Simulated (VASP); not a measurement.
Runs of VASP 6.6.1 on W. It takes space group Im-3m (No. 229, cubic). The conventional cell has a = 3.165 Å, b = 3.165 Å, c = 3.165 Å, α = 90.00°, β = 90.00°, γ = 90.00°. W (site symmetry m-3m) has 8 W at 2.74 Å as nearest neighbours. 

```csv
task,cell,gap on the mesh (eV),pressure (GPa)
relaxation of cell and atoms,relaxed,none,0.0
single point,a relaxed cell with its volume scaled by 1.03,none,(b)
single point,"Im-3m, 16.16 Å³/atom",none,0.0
single point,a relaxed cell with its volume scaled by 1.06,none,-15.7
single point,a relaxed cell with its volume scaled by 0.94,none,21.4
single point,a relaxed cell with its volume scaled by 0.91,none,35.0
single point,a relaxed cell with its volume scaled by 1.09,none,-21.8
single point,a relaxed cell with its volume scaled by 0.97,none,(a)
```

Alike in all rows: level PBE; potentials or basis VASP PAW PBE potentials, release 64 (W_sv); no spin polarisation; k mesh 26 × 26 × 26; cutoff (eV) 520; smearing gaussian 0.1 eV.

Estimate the missing entries.

(a) 9.9; (b) -8.4.

Caveats: so large a pressure means that the cell lies far from this level's equilibrium, or that cutoff or potentials fall short (some runs); the pressure on the cell as given is tens of GPa (some runs).

A k mesh can miss the band edges, and the runs leave out spin-orbit coupling on W.

A gap of «none» marks a metal or a gap under the smearing width.

Wall-clock times: PBE single point (5 runs), 34 to 36 s each; PBE cell relaxation, 89 s. They ran on one MPI rank of Intel Xeon Platinum 8488C (Sapphire Rapids). Launch command: `mpirun -np 1 vasp_std > vasp.out`. This isn't a like-for-like benchmark. The hosts were shared with other jobs, which can slow a run.
